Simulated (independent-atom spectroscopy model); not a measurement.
## Ba₂CdAs₂: electron backscattering and penetration

Material: Ba₂CdAs₂, density 5.542 g/cm³ (from a cell in the Crystallography Open Database). Monte Carlo simulation with 6000 electron tracks, free-atom Dirac elastic cross sections and the Joy-Luo stopping power; no straggling, secondaries or channelling.

Beam tilt 45° from the normal.

```csv
beam (keV),backscatter coefficient,mean exit energy / beam energy,depth holding 99 % of tracks (nm),median deposition depth (nm),radius holding 90 % of exits (nm)
5,0.46,0.75,190,50,100
7,0.48,0.76,320,83,180
50,0.50,0.78,7400,2100,4200
```

Run: 1.9 s of CPU time on 1 thread of Intel(R) Xeon(R) Processor @ 2.60GHz (shared host), peak memory 0.87 GiB.
